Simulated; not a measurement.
The system is Cu2O (Cuprite).

```
Cu O
1.0
     4.26000    0.00000    0.00000
     0.00000    4.26000    0.00000
     0.00000    0.00000    4.26000
Cu O
4 2
Direct
  0.75000 0.25000 0.75000
  0.75000 0.75000 0.25000
  0.25000 0.75000 0.75000
  0.25000 0.25000 0.25000
  0.50000 0.50000 0.50000
  0.00000 0.00000 0.00000
```

| Property | Result |
| --- | --- |
| Program | unnamed code |
| Task | relaxation of cell and atoms |
| Functional | LDA |
| Potentials or basis | built-in PAW |
| Cutoff | 420 eV (not typed: the program's choice for these potentials) |
| k mesh | 6 × 6 × 6 |
| Occupations | fermi-dirac, width 0.05 eV |
| Spin | no spin polarisation |
| Hubbard terms | Cu d U = 7 eV |

At the start: volume 12.88 Å³/atom.

Task: How do energy, volume and symmetry change on relaxing?

Result: It ends after 7 steps and the volume is 12.50 Å³/atom (-3.0 %); space group Pn-3m (No. 224, to 0.05 Å).

Step by step:
```csv
step,energy change (eV),largest force (eV/Å),volume (Å³)
1,0.0000,0.0000,77.31
2,-0.0219,0.0000,76.25
3,-0.0336,0.0000,74.98
4,-0.0334,0.0000,75.05
5,-0.0271,0.0000,75.05
6,-0.0274,0.0000,74.98
7,-0.0274,0.0000,74.98
```

Final structure:
```xyz
6
Lattice="4.2167 0.0000 0.0000 0.0000 4.2167 0.0000 0.0000 0.0000 4.2167" Properties=species:S:1:pos:R:3 pbc="T T T"
Cu    3.1625    1.0542    3.1625
Cu    3.1625    3.1625    1.0542
Cu    1.0542    3.1625    3.1625
Cu    1.0542    1.0542    1.0542
O     2.1084    2.1084    2.1084
O     0.0000    0.0000    0.0000
```

Caveat: the plane-wave basis is chosen anew once the cell has moved, so the energies of steps on either side of that aren't comparable; the pressure holds a Pulay correction of +0.5 GPa for the finite cutoff; the PAW data sets come from PBE, with cores solved anew for the run's functional, which leaves a small shift of forces and pressure.

Time and hardware: a run of the LDA+U cell relaxation behind this (6 atoms in its input) needed 13 s on 2 threads of Intel Xeon Platinum 8559C (Emerald Rapids). Command: `dft run input.yaml --threads 2 --pin off --max-ram 5120MiB --backend cpu --events-out ev --progress --plain --runs-dir out`. The host was shared, so the time is rough. The program was a development build.
